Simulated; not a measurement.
Crystal: Bi2Pd (Urvantsevite).

```
CELL_PARAMETERS angstrom
-1.68100 1.68100 6.49150
1.68100 -1.68100 6.49150
1.68100 1.68100 -6.49150
ATOMIC_POSITIONS crystal
Bi 0.63700 0.63700 0.00000
Bi 0.36300 0.36300 0.00000
Pd 0.00000 0.00000 0.00000
```

Base run:

* Program: an electronic-structure code
* Functional: PBEsol
* Potentials or basis: all-electron LAPW, scalar-relativistic
* Cutoff: 211 eV
* Density cutoff: 845 eV
* Basis error allowed: 0.002 eV/atom
* k mesh: 11 × 11 × 11
* Occupations: fermi-dirac, width 0.05 eV
* Spin: no spin polarisation

Its results: pressure -1.3 GPa; largest force 0.116 eV/Å.

The run is repeated on the same cell with these changes: functional from PBEsol to LDA. What comes out?

Pressure -3.6 GPa; largest force 0.284 eV/Å.

LDA binds more tightly than PBEsol, so the same cell stands under less pressure.

Not every run made on this cell is shown here.

Wall times with 3 atoms in the input: LDA band structure, 62 s; PBEsol band structure, 68 s. They ran on 2 threads of Arm Neoverse V1. Each time covers all that its run computed. The hosts were shared, and the program was a development build.
